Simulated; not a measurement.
# CsTmW2O8, space group P-3m1: a conversion between chain and input file

With the program, Python API.

Contents of `input.yaml`:
```yaml
crystal:
  lattice:
    - [5.987271, 0.0, 0.0]
    - [-2.993635, 5.185129, 0.0]
    - [0.0, 0.0, 8.136066]
  atoms:
    - { symbol: Cs, position: [0.0, 0.0, 0.0] }
    - { symbol: Tm, position: [0.0, 0.0, 0.5], spin: 1.4 }
    - { symbol: W, position: [0.333333, 0.666667, 0.266828] }
    - { symbol: W, position: [0.666667, 0.333333, 0.733172] }
    - { symbol: O, position: [0.168971, 0.831029, 0.337243] }
    - { symbol: O, position: [0.831029, 0.168971, 0.662757] }
    - { symbol: O, position: [0.168971, 0.337943, 0.337243] }
    - { symbol: O, position: [0.831029, 0.662057, 0.662757] }
    - { symbol: O, position: [0.662057, 0.831029, 0.337243] }
    - { symbol: O, position: [0.337943, 0.168971, 0.662757] }
    - { symbol: O, position: [0.333333, 0.666667, 0.051818] }
    - { symbol: O, position: [0.666667, 0.333333, 0.948182] }
magnetization:
  spin_polarized: true
kpoints:
  mp_grid: { grid: [5, 5, 3] }
hamiltonian:
  xc: pbe
scf:
  occupations: { method: cold, width: 0.15 }
basis:
  ecutwfc: 470
output:
  forces: true
  stress: true
phonons:
  method: fd
  supercell: [2, 2, 2]
```

The cells in order, each with its output:

In [1]:
```python
import dft as az
```

In [2]:
```python
base = az.Calculation.from_yaml("input.yaml")
print(base.to_python())
```
```text
(
    az.Lattice.of(((5.987271, 0.0, 0.0), (-2.993635, 5.185129, 0.0), (0.0, 0.0, 8.136066)))
    .atom("Cs", (0.0, 0.0, 0.0))
    .atom("Tm", (0.0, 0.0, 0.5), moment=1.4)
    .atom("W", (0.333333, 0.666667, 0.266828))
    .atom("W", (0.666667, 0.333333, 0.733172))
    .atom("O", (0.168971, 0.831029, 0.337243))
    .atom("O", (0.831029, 0.168971, 0.662757))
    .atom("O", (0.168971, 0.337943, 0.337243))
    .atom("O", (0.831029, 0.662057, 0.662757))
    .atom("O", (0.662057, 0.831029, 0.337243))
    .atom("O", (0.337943, 0.168971, 0.662757))
    .atom("O", (0.333333, 0.666667, 0.051818))
    .atom("O", (0.666667, 0.333333, 0.948182))
    .calculation()
    .basis(cutoff=470.0)
    .kpoints(5, 5, 3)
    .functional("pbe")
    .spin("collinear")
    .occupations(method="cold", width=0.15)
    .phonons(method="fd", supercell=(2, 2, 2))
    .forces()
    .stress()
)
```

The input is only written out: it wasn't run, and its settings aren't tested. The structure comes from a database and needn't be a stable phase.

The run behind this (12 atoms in its input) took 0.4 s on one thread of Arm Neoverse V2. The host was shared with other jobs. The program was a development build.
